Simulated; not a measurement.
**TiOs (Pm-3m), a vibration from a frozen displacement**

Method: DFT PBEsol, scalar-relativistic, plane waves, PAW. Settings: plane waves to 420 eV, k-mesh 16×16×16 (Γ-centred), Gaussian smearing 0.15 eV. Spin–orbit coupling is left out, which matters for the heavy elements here. No spin polarisation. Energies are free energies at this smearing, counted from the undisturbed cell; pressure is positive in compression.

The undisturbed cell (as given, not relaxed at this level; it stands at -4.6 GPa, and it needn't be the usual structure):

```
CELL_PARAMETERS angstrom
3.08000 0.00000 0.00000
0.00000 3.08000 0.00000
0.00000 0.00000 3.08000
ATOMIC_POSITIONS crystal
Ti 0.50000 0.50000 0.50000
Os 0.00000 0.00000 0.00000
```

Every Os atom is moved by x along the Cartesian unit vector (0.707, -0.707, 0.000); the cell and all other atoms stay fixed. The cell's volume is 29.22 Å³; the moved atoms weigh 190.230 u together and the others 47.867 u. Some rows repeat others by symmetry and weren't run.

| x (Å) | ΔE (meV/cell) | total force on the moved atoms along the move (eV/Å) | pressure (GPa) |
| --- | --- | --- | --- |
| -0.2000 | 145.23 | 1.4899 | -1.1053 |
| -0.1750 | 110.48 | 1.2906 | -1.9203 |
| -0.1500 | 80.67 | 1.0949 | -2.6237 |
| -0.1000 | 35.48 | 0.7157 | -3.7026 |
| -0.0500 | 8.81 | 0.3531 | -4.3506 |
| 0.0000 | 0.00 | 0.0000 | -4.5666 |
| 0.0500 | 8.81 | -0.3531 | -4.3506 |
| 0.1000 | 35.48 | -0.7157 | -3.7026 |
| 0.1500 | 80.67 | -1.0949 | -2.6237 |
| 0.1750 | 110.48 | -1.2906 | -1.9203 |
| 0.2000 | 145.23 | -1.4899 | -1.1053 |

Q: What frequency belongs to this motion?

A: The force constant is k = −dF/dx = 7.063 eV/Å², from the parabola through x = -0.0500, 0 and 0.0500. In every cell the moved atoms swing against the rest, so the mass is μ = m₁m₂/(m₁ + m₂) = 38.244 u, and ν̃ = 521.5 cm⁻¹ × √(|k|/μ) = 224 cm⁻¹, at this cell's pressure of -4.6 GPa. To first order in x, and within 1 %, the force on every atom lies along the move and, within each of the two groups, in proportion to the atom's mass, so this is itself a mode at the zone centre of this cell.

Q: How far does the harmonic law reach?

A: At x = -0.200 Å, kx²/2 = 141.25 meV against the computed 145.23 meV (+2.8 %): the well is still close to harmonic there.

Q: The pressure changes with x². What does that say about the frequency under compression?

A: With E = k(V)x²/2, k ∝ V^(−2γ) and x scaling with the cell as V^(1/3), P − P0 = −∂E/∂V = (2γ − 2/3) ΔE/V. At x = 0.1000 Å, V(P − P0) = 29.22 × 0.86400 / 160.2 eV = 157.56 meV and ΔE = 35.48 meV, so γ = 1/3 + V(P − P0)/(2ΔE) = 2.55. This is the Grüneisen parameter of the motion under uniform scaling of the cell: shrinking the cell evenly by 1 % in volume raises the frequency by about 2.55 %.

In a metal these slopes depend on the k mesh and the smearing.

Timing: 6 of the runs behind this (PBEsol single point; inputs of 2 atoms) took 6.1 to 10 s of wall time each (median 9.8 s), on one thread of Arm Neoverse V1 (where recorded). Some hosts were shared, and the program was a development build.
